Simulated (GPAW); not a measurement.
Wanted: an ASE script for a GPAW 26.7.0 run.

```yaml
Task: relaxation of cell and atoms
Functional: PBEsol
Dispersion: D4
Potentials_or_basis: PAW data sets generated in the run's folder for this functional
Cutoff: 600 eV
Basis: pw
k_mesh: 7 × 7 × 7
Occupations: fermi-dirac, width 0.05 eV
Spin: no spin polarisation
Maxiter: 150
Optimizer: BFGS
Fmax: 0.02 eV/Å
Max_steps: 60
Convergence: density=1e-05 forces=0.0001
```

The system is Sn2Ir.

```xyz
3
Lattice="0.0000 3.1690 3.1690 3.1690 0.0000 3.1690 3.1690 3.1690 0.0000" Properties=species:S:1:pos:R:3 pbc="T T T"
Ir    0.0000    0.0000    0.0000
Sn    4.7535    4.7535    4.7535
Sn    1.5845    1.5845    1.5845
```

One way to write it, as run:

run.py

```python
from ase import Atoms
from ase.calculators.mixing import SumCalculator
from ase.filters import FrechetCellFilter
from ase.io import write
from ase.optimize import BFGS
from dftd4.ase import DFTD4
from gpaw import GPAW, PW, setup_paths

setup_paths.insert(0, '.')

atoms = Atoms(['Ir', 'Sn', 'Sn'],
              cell=[[0.0, 3.169, 3.169],
                    [3.169, 0.0, 3.169],
                    [3.169, 3.169, 0.0]],
              scaled_positions=[[0.0, 0.0, 0.0],
                                [0.75, 0.75, 0.75],
                                [0.25, 0.25, 0.25]],
              pbc=True)

calc = GPAW(mode=PW(600),
            xc='PBEsol',
            kpts={'size': (7, 7, 7), 'gamma': True},
            occupations={'name': 'fermi-dirac', 'width': 0.05},
            nbands=36,
            convergence={'density': 1e-05, 'forces': 0.0001},
            maxiter=150,
            txt='gpaw.txt')
atoms.calc = SumCalculator([calc, DFTD4(method='pbesol')])
opt = BFGS(FrechetCellFilter(atoms), trajectory='relax.traj', logfile='-')
done = opt.run(fmax=0.02, steps=60)
calc.write('gs.gpw')
write('result.traj', atoms)
print('Converged:', done)
print('Cell:', atoms.cell.cellpar().round(4))
print('Volume:', round(atoms.get_volume(), 4))
print(atoms.get_scaled_positions().round(5))
```

Potentials or basis: PAW data sets generated in the run's folder for this functional, pw.

Command:

```console
$ gpaw-setup -f PBEsol Ir Sn
$ OMP_NUM_THREADS=1 python run.py
```

Results of the run:

| Item | Value |
| --- | --- |
| Relaxed volume | 20.76 Å³/atom |
| Relaxed cell | a = 4.449 Å, b = 4.449 Å, c = 4.449 Å, α = 60.00°, β = 60.00°, γ = 60.00° |
| Space group after relaxing (to 0.05 Å) | Fm-3m (No. 225) |
| Energy gained by relaxing | 4.1 meV/atom |
| Ionic steps | 3 |
| Pressure after relaxing | 0.1 GPa |
| Band gap on the k mesh | none (metal or under the smearing width) |
| Dispersion energy per atom | -0.341 eV |

Caveat: the real-space grid changes only in steps as the cell moves; pairwise dispersion overbinds metals, which lowers pressure and volume.

It took 3.5 min on 1 thread of Arm Neoverse V1, with other jobs on the host, peak memory 0.3 GiB.
